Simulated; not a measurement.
The system is SrFeO3.

```xyz
5
Lattice="3.8288 0.0000 0.0000 0.0000 3.8288 0.0000 0.0000 0.0000 3.8288" Properties=species:S:1:pos:R:3 pbc="T T T"
Sr    0.0000    0.0000    0.0000
Fe    1.9144    1.9144    1.9144
O     1.9144    1.9144    0.0000
O     1.9144    0.0000    1.9144
O     0.0000    1.9144    1.9144
```

The cell is a database's computed one.

Base run:

```yaml
Program: an electronic-structure code
Functional: r2SCAN
Potentials_or_basis: all-electron LAPW, scalar-relativistic
Cutoff: 416 eV (chosen from the basis error)
Basis_error_allowed: 0.002 eV/atom
k_mesh: 7 × 7 × 7
Occupations: fermi-dirac, width 0.05 eV
Spin: collinear spin, ferromagnetic start
Starting_moments: "[0.0, 3.0, 0.0, 0.0, 0.0] μB"
```

Its results: pressure -0.2 GPa; net moment 3.91 μB per cell; site moments Sr +0.00; Fe +3.37; O +0.14 μB.

Problem. The run is repeated on the same cell with these changes: functional from r2SCAN to LDA. What comes out?

Solution. Pressure -12.7 GPa; net moment 3.23 μB per cell; site moments Sr +0.01; Fe +2.60; O +0.15 μB.

Caveats: a cell with one magnetic atom can't hold antiferromagnetic order, which such compounds often take.

Wall-clock times with 5 atoms in the input: LDA band structure, 21 s; r2SCAN band structure, 32 s. They ran on 4 threads of Arm Neoverse V2. The times give a sense of scale, and aren't a controlled comparison. The hosts were shared, so the times are rough. The program was a development build.
